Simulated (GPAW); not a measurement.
The system is HfB.

```
CELL_PARAMETERS angstrom
0.00000 2.31000 2.31000
2.31000 0.00000 2.31000
2.31000 2.31000 0.00000
ATOMIC_POSITIONS crystal
Hf 0.50000 0.50000 0.50000
B 0.00000 0.00000 0.00000
```

Base run:

```yaml
Program: GPAW 26.7.0
Functional: r2SCAN
Potentials_or_basis: GPAW PAW data sets (gpaw-data 1.2.1)
Cutoff: 800 eV
Basis: pw
k_mesh: 10 × 10 × 10
Occupations: fermi-dirac, width 0.05 eV
Spin: no spin polarisation
Hubbard_terms: Hf d U = 1 eV
```

Its results: band gap on the k mesh none (metal or under the smearing width); pressure 35.2 GPa.

**Question.** After a change of settings the same cell gave: band gap on the k mesh none (metal or under the smearing width); pressure 54.7 GPa. Which change was it?
A. functional from r2SCAN to PBE; hubbard terms from Hf d U = 1 eV to none
B. hubbard terms from Hf d U = 1 eV to none
C. hubbard terms from Hf d U = 1 eV to Hf d U = 4 eV
D. hubbard terms from Hf d U = 1 eV to Hf d U = 6 eV

**Answer.** D.

Caveats: the pressure on the cell as given is tens of GPa; the PAW data sets were made with another functional, which shifts forces and pressure a little; U without spin polarisation on a metal has little footing; the U is typed as a test and isn't derived for this compound.

Not every run made on this cell is shown here.

Wall time of the runs with 2 atoms in the input: PBE single point, 19 s; r2SCAN single point, 65 s; r2SCAN+U single point (6 runs), 66 to 72 s each. They ran on one thread of Arm Neoverse V2. This isn't a like-for-like benchmark. The hosts were shared, so the times are rough.
